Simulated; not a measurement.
# Sc₂SO₂: settings compared

The command:

```bash
dft run input.yaml --threads 1 --pin off --max-ram 2560MiB --backend cpu --events-out ev --progress --plain --runs-dir out
```

The input file (plane waves):

```yaml
crystal:
  lattice:
    - [1.75209, 3.034706, 0.0]
    - [-1.75209, 3.034706, 0.0]
    - [0.0, 0.0, 12.464153]
  atoms:
    - { symbol: O, position: [0.3333, 0.3334, 0.0661] }
    - { symbol: O, position: [0.6666, 0.6667, 0.5661] }
    - { symbol: O, position: [0.3333, 0.3334, 0.4339] }
    - { symbol: O, position: [0.6667, 0.6667, 0.9339] }
    - { symbol: S, position: [0.0, 0.0, 0.25] }
    - { symbol: S, position: [0.0, 0.0, 0.75] }
    - { symbol: Sc, position: [0.3333, 0.3334, 0.89298] }
    - { symbol: Sc, position: [0.6666, 0.6667, 0.39298] }
    - { symbol: Sc, position: [0.3333, 0.3334, 0.60702] }
    - { symbol: Sc, position: [0.6667, 0.6667, 0.10702] }
  symmetry: { tolerance: 0.0003 }
kpoints:
  mp_grid: { grid: [6, 6, 2], shift: [0, 0, 0] }
magnetization:
  spin_polarized: false
scf:
  occupations: { method: fermi_dirac }
hamiltonian:
  pseudopotentials: { kind: paw }
  xc: pbe
basis:
  ecutwfc: 420
output:
  forces: true
  stress: true
  eigenvalues: true
```

Origin of the cell: a database entry, scaled a little.

The smearing width isn't typed, so it takes its default of 0.1 eV.

Output of this run (shortened):

```
Warning: the atoms were moved onto the symmetric positions of the space group found under crystal.symmetry.tolerance 3.0e-4 (fractional; no operation is sought that the atoms, as they stand i […]
Pseudopotentials: kind: paw
Pseudopotential: O, paw, valence charge 6, recommended cutoff 420 eV (normal), O.paw
Pseudopotential: S, paw, valence charge 6, recommended cutoff 420 eV (normal), S.paw
Pseudopotential: Sc, paw, valence charge 11, recommended cutoff 420 eV (normal), Sc.paw
Functional definition: PBE
  exchange = pbe_x(kappa = kappa, mu = beta*pi^2/3)
  correlation = pbe_c(beta = beta)
Crystal: 10 atoms, lattice volume = 132.546 Å³
Basis set: ecut = 420 eV, 2555 PW (Γ), exchange–correlation on 48×48×180 points (8 copies of the dense FFT grid, shifted against one another)
Bands: 50, of which v1, the nominal top of the filled ones, is band 40 counted from 1 (39 counted from 0)
Symmetry: 24 space group operations
[… 8 lines left out …]
Initial density: superposition of atomic densities (neutral atoms: chi_scale 0, normalization atom), corrected by the library's trained network
Functional: x = pbe(κ = 0.804, μ = 0.219515), c = pbe(β = 0.066725)
SCF iter   1: F=—  HF=-12637.497081 eV  Δρ=2.07e-3  dr2=1.92e-3
SCF iter   2: F=—  HF=-12637.498221 eV  Δρ=1.17e-3  dr2=5.44e-4
SCF iter   3: F=—  HF=-12637.499495 eV  Δρ=2.06e-4  dr2=4.44e-5
SCF iter   4: F=—  HF=-12637.499072 eV  Δρ=7.77e-5  dr2=5.68e-6
SCF iter   5: F=—  HF=-12637.499073 eV  Δρ=2.02e-5  dr2=4.82e-7
SCF iter   6: F=-12637.499073 eV  HF=-12637.499073 eV  Δρ=5.06e-6  dr2=4.15e-8
SCF 1 converged in 6 iterations: F = -12637.499073 eV  dr2 = 4.15e-8
SCF converged after 6 iterations
Free energy (F): -12637.499073 eV
Harris-Foulkes:  -12637.499073 eV  (|F-HF|=3.03e-8)
Internal energy: -12637.499062 eV  (E = F + TS)
E sigma→0 (E₀):  -12637.499068 eV
Entropy (-TS):   -0.000011 eV (-0.001 meV/atom)
Fermi energy:    11.281199 eV
--- Per-component energies (eV) ---
  E_band       = -529.378855
  E_kinetic    = 1979.382248
  E_local      = -4855.838937  (includes V_loc(G=0)·N_el)
  E_nonlocal   = 564.271757
  E_hartree    = 1739.033706
  E_xc         = -919.761959
  E_vxc        = -1085.663736  (∫ρ·V_xc dr)
  E_paw        = -5650.500128  (= ΣΔE_a)
  E_vpaw       = -609.607320  (= ΣTr[D̂ρ^β])
  E_aug_tail   = 0.010072  (compensation charges beyond the density's cutoff)
  E_ewald      = -5494.095823
  E_smearing   = -0.000011  (= −TS)
  Σ components = -12637.499073   (vs F -12637.499073, Δ=0.00e0)
--- Forces (eV/Å), atoms counted from 1 ---
  atom   1  O      0.000000    -0.000000    -0.062343
  atom   2  O     -0.000000     0.000000    -0.062343
  atom   3  O      0.000000    -0.000000     0.062343
[… 2 lines left out …]
  atom   6  S      0.000000    -0.000000     0.000000
  atom   7  Sc     0.000000     0.000000    -0.133632
  atom   8  Sc     0.000000     0.000000    -0.133632
  atom   9  Sc     0.000000     0.000000     0.133632
  atom  10  Sc     0.000000     0.000000     0.133632
  max |Σ_I F_I| component: 1.16e-18 eV/Å
--- Stress (GPa, compression-positive) ---
        5.199867       0.000000       0.000000
        0.000000       5.199867       0.000000
        0.000000       0.000000       4.837642
  P = ⅓ Tr σ = 5.0791 GPa (50.791 kbar)
```

The same input was run again with these changes:

1. `scf.occupations.method` fermi_dirac → methfessel_paxton; `scf.occupations.width` default → 0.025
2. `accuracy` default → high
3. `scf.occupations.width` default → 0.1; `total_charge` default → 1; `kpoints.mp_grid.grid` [6, 6, 2] → [3, 3, 1]
4. `scf.occupations.method` fermi_dirac → tetrahedron_uncorrected

```csv
run,end,SCF iterations,P (GPa),max force component (eV/Å),moment (μB),ΔE(σ→0) (meV/atom)
base,converged,6,5.08,0.134,–,0
1,converged,6,5.08,0.134,–,0.00
2,converged,8,5.08,0.134,–,0.00
3,converged,9,–,0.892,–,–
4,converged,6,5.08,0.134,–,0.00
```

Energies are compared only where functional, datasets, charge and starting cell are the same.

Not properties of the system: run 3 (too coarse or loose: `kpoints.mp_grid.grid` = [3, 3, 1]).

Run 3: charged cell with a uniform background, whose pressure depends on convention; no moments, though an odd count or open d shells may carry them; the k mesh is coarse if the cell is a metal.

Time of the base run: 2.8 s of wall time on 1 CPU thread(s) of a shared host, from the program's own first density.
